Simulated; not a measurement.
## Strain and the gap of CsCl (Fm-3m)

CsCl (Fm-3m) from a database structure, relaxed with r2SCAN in a plane-wave code. Space group Fm-3m (No. 225), cubic; conventional cell a = 7.004 Å, 42.95 Å³ an atom. Around Cs lie 6 Cl at 3.50 Å; around Cl lie 6 Cs at 3.50 Å.

The axes x, y and z are those of this cell:
```
Cs Cl
1.0
     0.00000    3.50210    3.50210
     3.50210    0.00000    3.50210
     3.50210    3.50210    0.00000
Cs Cl
1 1
Cartesian
  0.0000 0.0000 0.0000
  3.5021 3.5021 3.5021
```

Unstrained: PBE gives an indirect gap of 4.926 eV, from X to Γ; the least direct gap is 4.947 eV at Γ. r2SCAN gives an indirect gap of 5.486 eV, from X to Γ; the least direct gap is 5.511 eV at Γ. HSE06 gives an indirect gap of 6.170 eV, from X to Γ; the least direct gap is 6.198 eV at Γ. Meshes: PBE 6×6×6, r2SCAN 6×6×6, HSE06 4×4×4. Strains are changes of length per length, and xy shears are angles. After each strain the atoms were relaxed again with r2SCAN within the symmetry that the strain leaves, so tilts or polar shifts that break it weren't tested; points keep the names that they have in the unstrained zone. Spin-unpolarised throughout; all numbers are computed.

Changes of the least gap in eV (an overlap counts as a negative gap):

| strain | volume change (%) | space group | PBE | r2SCAN | HSE06 | energy rise, r2SCAN (meV/atom) |
| --- | --- | --- | --- | --- | --- | --- |
| xy shear, engineering strain (angle) -0.62 % | 0.0 | Immm | -0.002 | -0.001 | -0.001 | 0.0 |
| biaxial -1.66 % in x and y, z held | -3.3 | I4/mmm | +0.066 | +0.062 | +0.060 | 3.2 |

Xy shear, engineering strain (angle) -0.62 %. HSE06: the gap goes from 6.170 to 6.169 eV (-0.001 eV). Stress change with r2SCAN, compression positive: xx 0.00, yy 0.00, zz 0.00, xy +0.02 GPa.

Biaxial -1.66 % in x and y, z held. HSE06: the gap goes from 6.170 to 6.230 eV (+0.060 eV). Stress change with r2SCAN, compression positive: xx +0.73, yy +0.73, zz +0.16 GPa.

Spin-orbit coupling is left out.

The meshes of the hybrids are coarse, so their gaps aren't converged to the digits shown.

Wall-clock times with 2 atoms in the input: PBE single point (3 runs), 0.51 to 0.7 s each; r2SCAN single point (3 runs), 1 to 1.6 s each; HSE06 single point (3 runs), 11 to 20 s each. They ran on 4 threads of Arm Neoverse V1 or Intel Xeon 6975P-C (Granite Rapids). Launch command: `dft run input.yaml --threads 4 --pin off --max-ram 5529MiB --backend cpu --events-out ev --progress --plain --runs-dir out`. This isn't a like-for-like benchmark. The hosts were shared with other jobs. The program was a development build.
